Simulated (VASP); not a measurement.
PbF4, 5 atoms in the cell. Symmetry: I4/mmm, No. 139, tetragonal system. The conventional cell has a = 4.247 Å, b = 4.247 Å, c = 8.030 Å, α = 90.00°, β = 90.00°, γ = 90.00°. Pb (site symmetry 4/mmm) has 6 F at 1.97 to 2.12 Å as nearest neighbours. F (site symmetry 4mm) has 1 Pb at 1.97 Å as nearest neighbours. F (site symmetry mmm) is surrounded by 2 Pb at 2.12 Å. 

- Program: VASP 6.6.1
- Task: density of states
- Functional: PBE
- Potentials or basis: VASP PAW PBE potentials, release 64 (Pb_d, F)
- Cutoff: 520 eV
- k mesh: 7 × 7 × 7
- Occupations: fermi-dirac, width 0.01 eV
- Spin: no spin polarisation
- Dipole correction: no
- k mesh for the DOS: 11 × 11 × 11
- Occupations for the DOS: tetrahedron
- Further INCAR settings: ALGO = Normal; EDIFF = 1e-06; NBANDS = 29

Potentials or basis: VASP PAW PBE potentials, release 64 (Pb_d, F).

The run is started by

```bash
$ cat potpaw_PBE.64/Pb_d/POTCAR potpaw_PBE.64/F/POTCAR > POTCAR
$ cp INCAR.step1 INCAR
$ cp KPOINTS.step1 KPOINTS
$ mpirun -np 1 vasp_std > vasp.out
$ cp INCAR.step2 INCAR
$ cp KPOINTS.step2 KPOINTS
$ mpirun -np 1 vasp_std > vasp.out
```

Hardware: 1 thread of Intel(R) Xeon(R) Platinum 8488C (Sapphire Rapids), with other jobs on the host.

Question: Estimate the wall time of this run.

Answer: It took 4 min on 1 thread of Intel(R) Xeon(R) Platinum 8488C (Sapphire Rapids), on a shared host, peak memory 0.37 GiB. Counts: scf iterations 9, k points 126.
